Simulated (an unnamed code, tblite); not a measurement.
InF₃: GFN2-xTB, run from Python

These are simulated results from tblite 0.8.0, not measurements. The cell began as a measured structure and was relaxed with r2SCAN in plane waves (unnamed code). All runs are without spin polarisation.

It is trigonal, R-3c (No. 167); conventional cell a = 5.297 Å, c = 14.601 Å, 14.78 Å³ an atom. In is surrounded by 6 F at 2.08 Å; F is surrounded by 2 In at 2.08 Å.

tblite solves periodic systems at the zone centre alone, so the script builds a cluster of 2×2×1 conventional cells (96 atoms), which folds in a coarse mesh of k points.

Input script:

```python
import json
from ase import Atoms
from ase.build import make_supercell
from ase.units import Bohr, GPa, Hartree
from tblite.interface import Calculator

atoms = Atoms(['In', 'In', 'F', 'F', 'F', 'F', 'F', 'F'],
              cell=[[2.64852434, 1.52912624, 4.86697074], [-2.64852434, 1.52912624, 4.86697074], [0.0, -3.05825248, 4.86697074]],
              scaled_positions=[[0.0, 0.0, 0.0], [0.5, 0.5, 0.5], [0.882921822, 0.617078178, 0.25], [0.25, 0.882921822, 0.617078178], [0.617078178, 0.25, 0.882921822], [0.117078178, 0.382921822, 0.75], [0.75, 0.117078178, 0.382921822], [0.382921822, 0.75, 0.117078178]],
              pbc=True)
cluster = make_supercell(atoms, [[2, -2, 0], [0, 2, -2], [1, 1, 1]])
calc = Calculator('GFN2-xTB', cluster.numbers, cluster.positions / Bohr, lattice=cluster.cell[:] / Bohr, periodic=cluster.pbc)
calc.set('temperature', 0.02 / Hartree)
calc.set('max-iter', 150)
res = calc.singlepoint()
levels = res.get('orbital-energies') * Hartree
nv = round(res.get('orbital-occupations').sum() / 2)
cells = len(cluster) // len(atoms)
out = {'energy_per_cell': res.get('energy') * Hartree / cells, 'homo': levels[nv - 1], 'lumo': levels[nv],
       'stress': (-res.get('virial') * Hartree / cluster.get_volume() / GPa).tolist(), 'charges': res.get('charges')[:len(atoms)].tolist(), 'electrons': 2 * nv / cells}
json.dump(out, open('results.json', 'w'))
for key, value in out.items():
    print(key, value)
```

Command: `python run.py`.

Output:

```
------------------------------------------------------------
  cycle        total energy    energy error   density error
------------------------------------------------------------
      1     -363.0271209398  -3.6316804E+02   3.4468470E-01
      2     -373.3701419633  -1.0343021E+01   1.1671114E-01
      3     -374.1975952963  -8.2745333E-01   7.6639724E-02
      4     -374.3593289150  -1.6173362E-01   2.5769140E-02
      5     -374.3428207313   1.6508184E-02   2.2079636E-02
      6     -374.4028552101  -6.0034479E-02   4.3257627E-03
      7     -374.4003349250   2.5202851E-03   5.6599445E-03
      8     -374.4041603808  -3.8254558E-03   1.3764156E-04
      9     -374.4041607571  -3.7627979E-07   1.0679554E-04
     10     -374.4041613807  -6.2368468E-07   5.5326311E-05
     11     -374.4041615396  -1.5881534E-07   3.7719719E-06
------------------------------------------------------------

energy_per_cell -849.004680731886
homo -15.208643348185822
lumo -11.062580489331582
stress [[-0.25415948649743064, -0.00012064566874096204, 2.097986785237467e-06], [-0.00012064566874093938, -0.2542987814259902, 2.420131344986711e-07], [2.0979867851761823e-06, 2.4201313453339424e-07, -1.0011974216331336]]
charges [0.33745065774503835, 0.3374427574927976, -0.11247791874798563, -0.11247795623057955, -0.11247847824306478, -0.11247769255785633, -0.11247670791693665, -0.11247860010935873]
electrons 48.0
```

The cycle table is in hartree for the whole cluster, and the lines after it are in eV (the energy for one cell). The printed stress is in GPa and positive in compression, and the pressure is its mean diagonal.

GFN2-xTB gives a gap of 4.15 eV. On the same cell, plane-wave PBE (unnamed code, 6×6×6 k points and the special points) gives a gap of 4.33 eV and r2SCAN a gap of 5.13 eV; on shared hosts these took about 20 and 44 core-seconds on the 8-atom cell. Semilocal gaps usually lie below measured ones. xTB was fitted to molecules, so gaps, charges and pressures of solids can be far off, and the gap also depends on the size of the cluster.

The same script was run on cells scaled at fixed shape and fractional coordinates:

```csv
volume (Å³/atom),energy (meV/atom),"pressure (GPa, positive in compression)",gap (eV)
13.01,29.2,6.49,5.75
13.90,5.0,2.49,4.88
14.78,0.0,-0.50,4.15
15.67,9.0,-2.64,3.53
16.56,28.3,-4.16,3.00
```

A Birch-Murnaghan fit puts the minimum at 14.61 Å³/atom, 1.1 % below the given cell, with a bulk modulus of 43.9 GPa at fixed shape.

xTB was fitted mostly to molecules, and a small cluster samples few k points, so gaps, pressures and kinks along a curve can be far from a solid's.

Spin-orbit coupling is left out, which matters wherever the heavy atoms make up the band edges.
